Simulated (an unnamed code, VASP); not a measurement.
Given: the input of a run of the unnamed code on GdO.

The input input.yaml:

```yaml
crystal:
  lattice:
    - [0.0, 2.7355303903, 2.7355303903]
    - [2.7355303903, 0.0, 2.7355303903]
    - [2.7355303903, 2.7355303903, 0.0]
  atoms:
    - { symbol: Gd, position: [0.0, 0.0, 0.0], spin: 7.0 }
    - { symbol: O, position: [0.75, 0.75, 0.75] }
hamiltonian:
  xc: pbesol
  pseudopotentials: { kind: paw }
magnetization:
  spin_polarized: true
kpoints:
  mp_grid: { grid: [9, 9, 9] }
scf:
  occupations: { method: fermi_dirac, width: 0.05 }
output:
  forces: true
  stress: true
  eigenvalues: true
```

Potentials or basis: unnamed-code PAW.

The run is started by

```bash
$ dft run input.yaml --threads 1 --pin off --max-ram 3584MiB --backend cpu --events-out ev --progress --plain --runs-dir out
```

Task: Translate it to VASP 6.6.1. Potentials there: VASP PAW PBE potentials, release 64 (Gd, O).

Result: As run (the cutoff follows the program's own potentials):

File INCAR:

```
SYSTEM = GdO
PREC = Accurate
ENCUT = 520
EDIFF = 1E-6
ISMEAR = -1
SIGMA = 0.05
LREAL = .FALSE.
LASPH = .TRUE.
NELM = 150
ALGO = Normal
ISIF = 2
LWAVE = .FALSE.
LCHARG = .FALSE.
ISPIN = 2
MAGMOM = 7 0
LORBIT = 11
LMAXMIX = 6
GGA = PS
NBANDS = 23
```

File KPOINTS:

```
regular mesh
0
G
  9 9 9
  0 0 0
```

The input POSCAR:

```
GdO
1.0
    0.0000000000      2.7355303903      2.7355303903
    2.7355303903      0.0000000000      2.7355303903
    2.7355303903      2.7355303903      0.0000000000
Gd O
1 1
Direct
    0.0000000000      0.0000000000      0.0000000000
    0.7500000000      0.7500000000      0.7500000000
```

Potentials or basis: VASP PAW PBE potentials, release 64 (Gd, O).

Launch:

```bash
$ cat potpaw_PBE.64/Gd/POTCAR potpaw_PBE.64/O/POTCAR > POTCAR
$ mpirun -np 1 vasp_std > vasp.out
```

Both were run:

|  | VASP | unnamed code | unnamed code less VASP |
| --- | --- | --- | --- |
| gap on the k mesh at the Fermi level (eV) | none | none | - |
| pressure (GPa) | -7.5 | -7.5 | -0.04 |
| net moment per atom (μB) | 3.76 | 3.75 | -0.007 |
| size of the moment on the site where the two differ most (μB) | 6.86 | 6.82 | -0.035 |

Site moments also hang on the region over which each program counts them. A gap of «none» marks a metal or a gap that the smearing closes.

Caveats: spin-orbit coupling is left out, which moves the levels of the heavy elements; a cell with one magnetic atom can't hold antiferromagnetic order, which such compounds often take; without U or exact exchange the f levels are misplaced, which can close gaps and shift moments and volumes; the PAW data sets were made with another functional, which shifts forces and pressure a little (VASP); the pressure holds a Pulay correction of +0.3 GPa for the finite cutoff (unnamed code); the PAW data sets come from PBE, with cores solved anew for the run's functional, which leaves a small shift of forces and pressure (unnamed code). The state reached can hang on the start; a lower one may exist.

How long it took:

|  | unnamed code | VASP |
| --- | --- | --- |
| wall time | 8.5 s | not given |
| run on | 1 thread | 1 core |
| processor | Intel Xeon at 2.3 GHz | Intel Xeon 6975P-C (Granite Rapids) |
| launch command | `dft run input.yaml --threads 1 --pin off --max-ram 3584MiB --backend cpu --events-out ev --progress --plain --runs-dir out` | `mpirun -np 1 vasp_std > vasp.out` |

Each run was timed once on a shared host, so it is rough. A run may also have computed things that aren't shown. The unnamed code was a development build.
